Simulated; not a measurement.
# SiO2: convergence and cost

The task, for SiO2: sweep the mixing step.

Program: an electronic-structure code. Level of theory: DFT PBE, scalar-relativistic, plane waves, PAW. These are calculated values, not measurements.

1 further run of the same task is left out (set aside as unsound or not needed).

### Step 1. The system as given

It takes space group R32 (No. 155, trigonal). The conventional cell has a = 7.951 Å, b = 7.951 Å, c = 7.850 Å, α = 90.00°, β = 90.00°, γ = 120.00°. Around Si (site symmetry 2) lie 4 O at 1.61 to 1.62 Å. Around O (site symmetry 2) lie 2 Si at 1.62 Å. O (site symmetry 2) has 2 Si at 1.61 Å as nearest neighbours.

Coordinates:

```
Si O
1.0
     3.97557    2.29530    2.61654
    -3.97557    2.29530    2.61654
     0.00000   -4.59060    2.61654
Si O
3 6
Direct
  0.71567 0.28433 0.50000
  0.50000 0.71567 0.28433
  0.28433 0.50000 0.71567
  0.30949 0.69051 0.50000
  0.50000 0.30949 0.69051
  0.69051 0.50000 0.30949
  0.00000 0.33352 0.66648
  0.66648 0.00000 0.33352
  0.33352 0.66648 0.00000
```

Source of the structure: the Materials Project (structure only). It is taken as it stands there.

### Step 2. The base run, which the others are set against

The input, input.yaml:

```yaml
crystal:
  lattice:
    - [3.9755720963, 2.29529762, 2.6165425814]
    - [-3.9755720963, 2.29529762, 2.6165425814]
    - [0.0, -4.59059524, 2.6165425814]
  atoms:
    - { symbol: Si, position: [0.71567092, 0.28432908, 0.5] }
    - { symbol: Si, position: [0.5, 0.71567092, 0.28432908] }
    - { symbol: Si, position: [0.28432908, 0.5, 0.71567092] }
    - { symbol: O, position: [0.30948823, 0.69051177, 0.5] }
    - { symbol: O, position: [0.5, 0.30948823, 0.69051177] }
    - { symbol: O, position: [0.69051177, 0.5, 0.30948823] }
    - { symbol: O, position: [0.0, 0.33351834, 0.66648167] }
    - { symbol: O, position: [0.66648167, 0.0, 0.33351834] }
    - { symbol: O, position: [0.33351834, 0.66648167, 0.0] }
basis:
  ecutwfc: 420
kpoints:
  mp_grid: { grid: [6, 6, 6] }
hamiltonian:
  xc: pbe
scf:
  occupations: { method: gaussian, width: 0.02 }
output:
  forces: true
  stress: true
  eigenvalues: true
  populations: true
  write_density: true
  write_potential: true
  elf: true
  volumetric_format: npy
```

It was run beforehand and gave: -591.3349 eV/atom at zero smearing, pressure 4.06 GPa, largest force 0.421 eV/Å, gap on the mesh 5.72 eV, in 7 SCF cycles and 4.5 s.

### Step 3. Mixing step set to 0.02

input.yaml: that of step 2 with these lines changed.

```diff
@@ -12,5 +12,5 @@
     - { symbol: O, position: [0.69051177, 0.5, 0.30948823] }
-    - { symbol: O, position: [0.0, 0.33351834, 0.66648167] }
-    - { symbol: O, position: [0.66648167, 0.0, 0.33351834] }
-    - { symbol: O, position: [0.33351834, 0.66648167, 0.0] }
+    - { symbol: O, position: [0.0, 0.333518335, 0.666481665] }
+    - { symbol: O, position: [0.666481665, 0.0, 0.333518335] }
+    - { symbol: O, position: [0.333518335, 0.666481665, 0.0] }
 basis:
@@ -23,2 +23,6 @@
   occupations: { method: gaussian, width: 0.02 }
+  mixing: { beta: 0.02 }
+  max_iter: 120
+  lower_state_search: "off"
+  initial_density: { chi_scale: 0, normalization: atom }
 output:
@@ -27,6 +31 @@
   eigenvalues: true
-  populations: true
-  write_density: true
-  write_potential: true
-  elf: true
-  volumetric_format: npy
```

The run is started by

```bash
> dft run input.yaml --threads 2 --pin off --max-ram 5120MiB --backend cpu --events-out ev --progress --plain --runs-dir out
```

Standard output (excerpt; [...] marks lines left out):

```text
Warning: RAYON_NUM_THREADS=2 ignored (pool sized by the plan → 2); use --threads N
[...]
Pseudopotentials: kind: paw
Pseudopotential: Si, paw, valence charge 4, recommended cutoff 420 eV (normal), Si.paw
Pseudopotential: O, paw, valence charge 6, recommended cutoff 420 eV (normal), O.paw
Functional definition: PBE
[...]
Crystal: 9 atoms, lattice volume = 143.258 Å³
Basis set: ecut = 420 eV, 2799 PW (Γ), exchange–correlation on 72×72×72 points (8 copies of the dense FFT grid, shifted against one another)
Bands: 33, of which v1, the nominal top of the filled ones, is band 24 counted from 1 (23 counted from 0)
Symmetry: 6 space group operations
Space group: R32 (ITA 155), of the structure as read, at distance tolerance 5.2e-5 Å
k-points: 32 of 216 (time reversal used)
[...]
SCF iter   1: F=—  HF=-5331.557220 eV  |F-HF|=—  |Δ(HF+E_count)|=         —  Δρ=1.53e-1  dr2=3.06e1  ethr=3.10e-3  ⟨swp⟩=6.5  Hψ=5210  notcnv=0  defer=1
[...]
SCF iter  10: F=-5322.013758 eV  HF=-5322.013758 eV  |F-HF|=2.25e-9  |Δ(HF+E_count)|=   5.17e-8  Δρ=1.26e-6  dr2=2.31e-9  ethr=2.01e-10  ⟨swp⟩=3.6  Hψ=3948  notcnv=0
[...]
SCF converged after 10 iterations
Free energy (F): -5322.013758 eV
[...]
E sigma→0 (E₀):  -5322.013758 eV
Fermi energy:    3.190274 eV
[...]
--- Forces (eV/Å), atoms counted from 1 ---
  atom   1  Si    -0.16585942     0.00000000     0.00000000
  atom   2  Si     0.08292971    -0.14363847     0.00000000
  atom   3  Si     0.08292971     0.14363847     0.00000000
  atom   4  O     -0.42097102     0.00000000     0.00000000
  atom   5  O      0.21048551    -0.36457160     0.00000000
  atom   6  O      0.21048551     0.36457160     0.00000000
  atom   7  O      0.15545618    -0.26925800     0.00000000
  atom   8  O      0.15545618     0.26925800     0.00000000
[...]
--- Stress (GPa, compression-positive) ---
        3.986127      -0.000000      -0.000000
       -0.000000       3.986127       0.000000
       -0.000000       0.000000       4.215685
  P = ⅓ Tr σ = 4.0626 GPa (40.626 kbar)
--- Band table (eV; the first three rows and the last of 32) ---
[...]
```

Wall time 4.2 s (2 threads of Intel Xeon 6975P-C (Granite Rapids), shared host); peak memory 0.42 GiB.

Result: -591.3349 eV/atom at zero smearing, pressure 4.06 GPa, largest force 0.421 eV/Å and a gap of 5.72 eV on the mesh.

### Step 4. Mixing step: 0.2

input.yaml: that of step 3 with these lines changed.

```diff
@@ -23,3 +23,3 @@
   occupations: { method: gaussian, width: 0.02 }
-  mixing: { beta: 0.02 }
+  mixing: { beta: 0.2 }
   max_iter: 120
```

The run is started by

```bash
> dft run input.yaml --threads 2 --pin off --max-ram 5120MiB --backend cpu --events-out ev --progress --plain --runs-dir out
```

Standard output (excerpt; [...] marks lines left out):

```text
Warning: RAYON_NUM_THREADS=2 ignored (pool sized by the plan → 2); use --threads N
[...]
[... 4 set-up lines as earlier in the session ...]
[...]
Crystal: 9 atoms, lattice volume = 143.258 Å³
Basis set: ecut = 420 eV, 2799 PW (Γ), exchange–correlation on 72×72×72 points (8 copies of the dense FFT grid, shifted against one another)
Bands: 33, of which v1, the nominal top of the filled ones, is band 24 counted from 1 (23 counted from 0)
[... 2 set-up lines as earlier in the session ...]
k-points: 32 of 216 (time reversal used)
[...]
SCF iter   9: F=-5322.013758 eV  HF=-5322.013758 eV  |F-HF|=1.78e-8  |Δ(HF+E_count)|=   3.14e-7  Δρ=3.10e-6  dr2=2.11e-8  ethr=2.08e-10  ⟨swp⟩=12.0  Hψ=5732  notcnv=0
[...]
SCF converged after 9 iterations
Free energy (F): -5322.013758 eV
[...]
E sigma→0 (E₀):  -5322.013758 eV
Fermi energy:    3.190325 eV
[...]
--- Forces (eV/Å), atoms counted from 1 ---
  atom   1  Si    -0.16582657     0.00000000     0.00000000
  atom   2  Si     0.08291328    -0.14361002    -0.00000000
  atom   3  Si     0.08291328     0.14361002     0.00000000
  atom   4  O     -0.42100047     0.00000000     0.00000000
  atom   5  O      0.21050023    -0.36459710     0.00000000
  atom   6  O      0.21050023     0.36459710     0.00000000
  atom   7  O      0.15545543    -0.26925671     0.00000000
  atom   8  O      0.15545543     0.26925671     0.00000000
[...]
--- Stress (GPa, compression-positive) ---
        3.986107      -0.000000      -0.000000
       -0.000000       3.986107       0.000000
       -0.000000       0.000000       4.215746
  P = ⅓ Tr σ = 4.0627 GPa (40.627 kbar)
--- Band table (eV; the first three rows and the last of 32) ---
[...]
```

It took 3.8 s on 2 threads of Intel Xeon 6975P-C (Granite Rapids), shared host; peak memory 0.43 GiB.

This run gives -591.3349 eV/atom at zero smearing, pressure 4.06 GPa, largest force 0.421 eV/Å and a gap of 5.72 eV on the mesh.

### Step 5. Mixing step: 0.6

input.yaml: that of step 4 with these lines changed.

```diff
@@ -23,3 +23,3 @@
   occupations: { method: gaussian, width: 0.02 }
-  mixing: { beta: 0.2 }
+  mixing: { beta: 0.6 }
   max_iter: 120
```

The run is started by

```bash
> dft run input.yaml --threads 2 --pin off --max-ram 5120MiB --backend cpu --events-out ev --progress --plain --runs-dir out
```

Standard output (excerpt; [...] marks lines left out):

```text
Warning: RAYON_NUM_THREADS=2 ignored (pool sized by the plan → 2); use --threads N
[...]
[... 4 set-up lines as earlier in the session ...]
[...]
Crystal: 9 atoms, lattice volume = 143.258 Å³
Basis set: ecut = 420 eV, 2799 PW (Γ), exchange–correlation on 72×72×72 points (8 copies of the dense FFT grid, shifted against one another)
Bands: 33, of which v1, the nominal top of the filled ones, is band 24 counted from 1 (23 counted from 0)
[... 2 set-up lines as earlier in the session ...]
k-points: 32 of 216 (time reversal used)
[...]
SCF iter   9: F=-5322.013758 eV  HF=-5322.013758 eV  |F-HF|=4.67e-9  |Δ(HF+E_count)|=   6.93e-8  Δρ=1.63e-6  dr2=4.30e-9  ethr=2.08e-10  ⟨swp⟩=11.4  Hψ=5218  notcnv=0
[...]
SCF converged after 9 iterations
Free energy (F): -5322.013758 eV
[...]
E sigma→0 (E₀):  -5322.013758 eV
Fermi energy:    3.190282 eV
[...]
--- Forces (eV/Å), atoms counted from 1 ---
  atom   1  Si    -0.16585632     0.00000000     0.00000000
  atom   2  Si     0.08292816    -0.14363579     0.00000000
  atom   3  Si     0.08292816     0.14363579     0.00000000
  atom   4  O     -0.42098315     0.00000000     0.00000000
  atom   5  O      0.21049158    -0.36458211     0.00000000
  atom   6  O      0.21049158     0.36458211     0.00000000
  atom   7  O      0.15545757    -0.26926040     0.00000000
  atom   8  O      0.15545757     0.26926040     0.00000000
[...]
--- Stress (GPa, compression-positive) ---
        3.986175      -0.000000      -0.000000
       -0.000000       3.986175       0.000000
       -0.000000       0.000000       4.215618
  P = ⅓ Tr σ = 4.0627 GPa (40.627 kbar)
--- Band table (eV; the first three rows and the last of 32) ---
[...]
```

Run time: 3.7 s. Hardware: 2 threads of Intel Xeon 6975P-C (Granite Rapids), shared host; peak memory 0.42 GiB.

Read-out: -591.3349 eV/atom at zero smearing, pressure 4.06 GPa, largest force 0.421 eV/Å and a gap of 5.72 eV on the mesh.

### Step 6. Mixing step: 0.8

input.yaml: that of step 5 with these lines changed.

```diff
@@ -23,3 +23,3 @@
   occupations: { method: gaussian, width: 0.02 }
-  mixing: { beta: 0.6 }
+  mixing: { beta: 0.8 }
   max_iter: 120
```

The run is started by

```bash
> dft run input.yaml --threads 2 --pin off --max-ram 5120MiB --backend cpu --events-out ev --progress --plain --runs-dir out
```

Standard output (excerpt; [...] marks lines left out):

```text
Warning: RAYON_NUM_THREADS=2 ignored (pool sized by the plan → 2); use --threads N
[...]
[... 4 set-up lines as earlier in the session ...]
[...]
Crystal: 9 atoms, lattice volume = 143.258 Å³
Basis set: ecut = 420 eV, 2799 PW (Γ), exchange–correlation on 72×72×72 points (8 copies of the dense FFT grid, shifted against one another)
Bands: 33, of which v1, the nominal top of the filled ones, is band 24 counted from 1 (23 counted from 0)
[... 2 set-up lines as earlier in the session ...]
k-points: 32 of 216 (time reversal used)
[...]
SCF iter   9: F=-5322.013758 eV  HF=-5322.013758 eV  |F-HF|=4.56e-9  |Δ(HF+E_count)|=   7.77e-8  Δρ=2.66e-6  dr2=9.31e-9  ethr=2.08e-10  ⟨swp⟩=10.5  Hψ=5093  notcnv=0
[...]
SCF converged after 9 iterations
Free energy (F): -5322.013758 eV
[...]
E sigma→0 (E₀):  -5322.013758 eV
Fermi energy:    3.190290 eV
[...]
--- Forces (eV/Å), atoms counted from 1 ---
  atom   1  Si    -0.16585860     0.00000000     0.00000000
  atom   2  Si     0.08292930    -0.14363776     0.00000000
  atom   3  Si     0.08292930     0.14363776     0.00000000
  atom   4  O     -0.42098891     0.00000000     0.00000000
  atom   5  O      0.21049446    -0.36458709     0.00000000
  atom   6  O      0.21049446     0.36458709     0.00000000
  atom   7  O      0.15546264    -0.26926919     0.00000000
  atom   8  O      0.15546264     0.26926919     0.00000000
[...]
--- Stress (GPa, compression-positive) ---
        3.986231      -0.000000      -0.000000
       -0.000000       3.986231       0.000000
       -0.000000       0.000000       4.215613
  P = ⅓ Tr σ = 4.0627 GPa (40.627 kbar)
--- Band table (eV; the first three rows and the last of 32) ---
[...]
```

Wall time 3.9 s (2 threads of Intel Xeon 6975P-C (Granite Rapids), shared host); peak memory 0.42 GiB.

Result: -591.3349 eV/atom at zero smearing, pressure 4.06 GPa, largest force 0.421 eV/Å and a gap of 5.72 eV on the mesh.

### Step 7. Mixing step set to 1

input.yaml: that of step 6 with these lines changed.

```diff
@@ -23,3 +23,3 @@
   occupations: { method: gaussian, width: 0.02 }
-  mixing: { beta: 0.8 }
+  mixing: { beta: 1.0 }
   max_iter: 120
```

The run is started by

```bash
> dft run input.yaml --threads 2 --pin off --max-ram 5120MiB --backend cpu --events-out ev --progress --plain --runs-dir out
```

Standard output (excerpt; [...] marks lines left out):

```text
Warning: RAYON_NUM_THREADS=2 ignored (pool sized by the plan → 2); use --threads N
[...]
[... 4 set-up lines as earlier in the session ...]
[...]
Crystal: 9 atoms, lattice volume = 143.258 Å³
Basis set: ecut = 420 eV, 2799 PW (Γ), exchange–correlation on 72×72×72 points (8 copies of the dense FFT grid, shifted against one another)
Bands: 33, of which v1, the nominal top of the filled ones, is band 24 counted from 1 (23 counted from 0)
[... 2 set-up lines as earlier in the session ...]
k-points: 32 of 216 (time reversal used)
[...]
SCF iter   9: F=-5322.013758 eV  HF=-5322.013758 eV  |F-HF|=5.97e-9  |Δ(HF+E_count)|=   3.68e-7  Δρ=3.22e-6  dr2=1.23e-8  ethr=2.08e-10  ⟨swp⟩=12.4  Hψ=5936  notcnv=0
[...]
SCF converged after 9 iterations
Free energy (F): -5322.013758 eV
[...]
E sigma→0 (E₀):  -5322.013758 eV
Fermi energy:    3.190307 eV
[...]
--- Forces (eV/Å), atoms counted from 1 ---
  atom   1  Si    -0.16584853     0.00000000     0.00000000
  atom   2  Si     0.08292426    -0.14362904    -0.00000000
  atom   3  Si     0.08292426     0.14362904     0.00000000
  atom   4  O     -0.42097112     0.00000000     0.00000000
  atom   5  O      0.21048556    -0.36457168     0.00000000
  atom   6  O      0.21048556     0.36457168     0.00000000
  atom   7  O      0.15545809    -0.26926131     0.00000000
  atom   8  O      0.15545809     0.26926131     0.00000000
[...]
--- Stress (GPa, compression-positive) ---
        3.986158      -0.000000      -0.000000
       -0.000000       3.986158       0.000000
       -0.000000       0.000000       4.215641
  P = ⅓ Tr σ = 4.0627 GPa (40.627 kbar)
--- Band table (eV; the first three rows and the last of 32) ---
[...]
```

Run time: 4.1 s. Hardware: 2 threads of Intel Xeon 6975P-C (Granite Rapids), shared host; peak memory 0.43 GiB.

Result: -591.3349 eV/atom at zero smearing, pressure 4.06 GPa, largest force 0.421 eV/Å and a gap of 5.72 eV on the mesh.

### Step 8. What the mixing step changes

Each run starts from the atoms' densities, without the program's better default start.

```
mixing step  converged  SCF cycles  energy above the lowest (meV/atom)  CPU time
       0.02        yes          10                                0.00     8.2 s
        0.2        yes           9                                0.00     7.4 s
        0.6        yes           9                                0.00     7.2 s
        0.8        yes           9                                0.00     7.6 s
          1        yes           9                                0.00       8 s
```

Times: CPU seconds on a shared machine, a rough guide.

Residual dr2 (eV) at cycles 1, 3, 5 and 9:

```
mixing step        1        3        5        9
       0.02  3.1e+01  7.7e-01  3.6e-03  9.6e-08
        0.2  3.1e+01  6.1e-01  1.8e-03  2.1e-08
        0.6  3.1e+01  4.0e-01  2.5e-03  4.3e-09
        0.8  3.1e+01  3.5e-01  3.4e-03  9.3e-09
          1  3.1e+01  4.3e-01  3.6e-03  1.2e-08
```

### Step 9. Summary of results

| quantity | value |
| --- | --- |
| fewest cycles, mixing step | 9 with 0.2, 0.6, 0.8 and 1 |

In words: For the mixing step, the fewest cycles, 9, come with 0.2, 0.6, 0.8 and 1; the most, 10, with 0.02. A difference of one cycle can be an accident of the threshold. All converged runs end on the same energy: here the setting changes the path, not the answer. The default mixer learns its step from the history of residuals, so the typed step mostly sets the first cycles. The listed cell is far from this method's equilibrium (4.1 GPa, forces up to 0.42 eV/Å), so its values are not those of the relaxed crystal.
